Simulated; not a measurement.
## TiPd: the effect of functional

The system is TiPd.

```
Pd Ti
1.0
     2.81471    0.00000    0.00000
     0.00000    2.81471    0.00000
     0.00000    0.00000    3.86576
Pd Ti
1 1
Direct
  0.50000 0.50000 0.50000
  0.00000 0.00000 0.00000
```

The cell comes from a database or a generator and needn't be the stable form of this composition.

Alike in all runs:

* Program: an electronic-structure code
* Task: projected density of states
* Potentials or basis: built-in PAW
* k mesh: 5 × 5 × 4
* Occupations: fermi-dirac, width 0.05 eV
* Spin: no spin polarisation

Q: One run gave: pressure -4.2 GPa. Which functional did it use?
A. LDA
B. PBE0
C. HSE06
D. r2SCAN
E. PBEsol

A: E.

| functional | cutoff | pressure (GPa) |
| --- | --- | --- |
| LDA | 420 eV (not typed: the program's choice for these potentials) | -9.3 |
| PBEsol | 420 eV (not typed: the program's choice for these potentials) | -4.2 |
| r2SCAN | 500 eV (not typed: the program's choice for these potentials) | -0.3 |
| HSE06 | 420 eV (not typed: the program's choice for these potentials) | -1.0 |
| PBE0 | 420 eV (not typed: the program's choice for these potentials) | -1.5 |
| r2SCAN0 | 500 eV (not typed: the program's choice for these potentials) | -3.4 |

Caveats: all runs use coarse meshes; the PAW data sets come from PBE, with cores solved anew for the run's functional, which leaves a small shift of forces and pressure; the thresholds are loose for stress (some runs).

Runs at the PBE level aren't shown here.

Run times: 6 timed runs behind this (inputs of 2 atoms) needed 1.1 to 21 s of wall time each (median 7.3 s), on 2 threads of Arm Neoverse V1. Launch command: `dft run input.yaml --threads 2 --pin off --max-ram 5632MiB --backend cpu --events-out ev --progress --plain --runs-dir out`. The hosts were shared with other jobs. The program was a development build.
